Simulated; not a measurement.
## Rb2MgH4: Coordination and 2H quadrupole coupling

Cell: a Materials Project structure (computed, not necessarily an observed phase), taken as it stands.

Space group Cmcm (No. 63); a = 8.2276, b = 10.4918, c = 8.8087 Å.

| site | Wyckoff | site symmetry | x | y | z |
| --- | --- | --- | --- | --- | --- |
| Rb1 | 4b | 2/m.. | 0.5000 | 0.0000 | 0.5000 |
| Rb3 | 4c | m2m | 0.5000 | 0.5905 | 0.7500 |
| Mg | 4c | m2m | 0.5000 | 0.2442 | 0.7500 |
| H7 | 8g | ..m | 0.6658 | 0.1201 | 0.7500 |
| H9 | 8f | m.. | 0.5000 | 0.6615 | 0.0734 |

One atom of each set is listed; the run and its k-mesh use a cell of 14 atoms with edges of 6.67, 6.67, 8.81 Å.

Level of theory: DFT, PBE, plane waves and PAW, scalar-relativistic, 420 eV cutoff, Γ-centred 5×5×3 k-points, Fermi–Dirac smearing 0.02 eV.

Q(2H) = 2.858 mb.

Q: Rank these H sites by |C_Q|, smallest first.
A. H9: 1 Mg at 1.84 Å; also 2 Rb at 2.94–3.07 Å
B. H7: 1 Mg at 1.89 Å; also 3 Rb at 2.77–2.88 Å

A: B (0.027 MHz, η = 0.01), A (0.033 MHz, η = 0.13).

At H7 and H9 V_zz points along its bond to Mg (within 4°) in each case. Like point charges on the first shell alone (each adding as 1/d³) would give the same order.

Time and hardware: the run behind this (14 atoms in its input) took 37 s on one thread of Intel Xeon Platinum 8488C (Sapphire Rapids). Launch command: `dft run input.yaml --threads 1 --pin off --max-ram 2560MiB --backend cpu --events-out ev --progress --plain --runs-dir out`. The host was shared with other jobs. The program was a development build.
